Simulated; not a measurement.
Debugging a band structure of GdCu, space group Pm-3m (unnamed code's Python interface).

`POSCAR_gdcu`
```text
GdCu
1.0
   3.50200000    0.00000000    0.00000000
   0.00000000    3.50200000    0.00000000
   0.00000000    0.00000000    3.50200000
Gd Cu
1 1
Direct
   0.50000000    0.50000000    0.50000000
   0.00000000    0.00000000    0.00000000
```

The script, `run_bands.py`:
```python
"""Bands of GdCu along a path through the zone."""

import dft as az
from ase.io import read
import numpy as np

atoms = read("POSCAR_gdcu", format="vasp")
crystal = az.Crystal.from_ase(atoms).moments(Gd=7)

# high-symmetry points in fractions of the reciprocal vectors
path = [
    ("G", (0.0, 0.0, 0.0)),
    ("X", (0.0, 0.5, 0.0)),
    ("M", (0.5, 0.5, 0.0)),
    ("G", (0.0, 0.0, 0.0)),
]
calc = crystal.calculation()
calc = calc.functional("PBE")
calc = calc.kpoints(7, 7, 7, center="gamma")
calc = calc.spin("collinear")
calc = calc.pseudopotentials("paw")
calc = calc.basis(470)
calc = calc.occupations("Marzari-Vanderbilt", width=0.15)
calc = calc.scf(extra_bands=-2)
calc = calc.band_structure([point for _, point in path], intervals=6)
session = calc.session()
planned = session.plan(threads=1)
done = planned.execute()
r = done.report

print(f"free energy      {r['free_energy_ev']:.5f} eV")
print(f"per atom         {r['free_energy_ev'] / len(done.lattice.sites):.5f} eV")
print(f"SCF iterations   {r['n_iterations']}  (converged: {r['converged']})")

bands = done.band_structure()
fermi = bands.fermi_energy_ev
for spin, channel in enumerate(bands.channels):
    print("channel", spin, "- levels within 4 eV of the Fermi level")
    for i, (label, _) in enumerate(path):
        levels = channel.eigenvalues_ev[i * 6] - fermi
        print(f"  {label:3s}", " ".join(f"{e:7.3f}" for e in levels if abs(e) < 4))
```

```console
$ python run_bands.py
Traceback (most recent call last):
  File "run_bands.py", line 26, in <module>
    session = calc.session()
  ...
dft.RefusalError: YAML parse error: error: line 31 column 18: invalid u64
  --> <input>:31:18
   |
29 |     Gd: 7.0
30 | scf:
31 |   n_extra_bands: -2
   |                  ^ invalid u64
32 |   occupations:
33 |     method: cold
   |
$ echo $?
1
```
(Library frames cut from the traceback.)

What is wrong, and how is it mended?

The fault: a negative count of extra bands. The change:

```diff
--- before
+++ after
@@ -23,3 +23,2 @@
 calc = calc.occupations("Marzari-Vanderbilt", width=0.15)
-calc = calc.scf(extra_bands=-2)
 calc = calc.band_structure([point for _, point in path], intervals=6)
```

With that change:

```console
$ python run_bands.py
free energy      -15957.80975 eV
per atom         -7978.90487 eV
SCF iterations   16  (converged: True)
channel 0 - levels within 4 eV of the Fermi level
  G    -3.652  -3.652  -2.866  -2.866  -2.866   0.105   0.105
  X    -3.524  -3.286  -3.096  -2.846  -2.846  -2.721  -2.018  -0.080   1.495   1.495
  M    -3.630  -3.153  -3.153  -2.600  -2.174   0.570   0.866   0.866   3.209   3.209
  G    -3.652  -3.652  -2.866  -2.866  -2.866   0.105   0.105
channel 1 - levels within 4 eV of the Fermi level
  G    -3.498  -3.498  -2.838  -2.838  -2.838   0.568   0.568   0.568   0.580   0.580   0.580   0.725   0.904   0.904
  X    -3.307  -3.186  -2.887  -2.887  -2.798  -2.717  -1.930   0.541   0.586   0.639   0.639   0.745   0.770   0.770   0.905   2.240   2.240
  M    -3.476  -3.095  -3.095  -2.550  -2.030   0.248   0.248   0.580   0.591   0.591   0.734   0.775   1.364   1.680   1.680
  G    -3.498  -3.498  -2.838  -2.838  -2.838   0.568   0.568   0.568   0.580   0.580   0.580   0.725   0.904   0.904
```

What to keep in mind:
- Absolute energies stand on the zero of these potentials, so only differences at equal settings mean something.
- Open f shells: without a Hubbard U, without spin-orbit coupling; the state reached hangs on the start and needn't be the lowest.
- The computed bands are complete only to about 4.8 eV above the Fermi level.
- For a metal this k-point mesh is coarse: on a finer one energies can move by several to tens of meV an atom and pressures by half a GPa or more, differences at one mesh by less.
- The starting cell is as deposited in a crystallographic database; the results hold for this polymorph, which needn't be the stable one.
- Gaps and levels are Kohn-Sham values on a finite set of k-points, without spin-orbit coupling.

(Lines on the test bed's own set-up are left out of the output.)
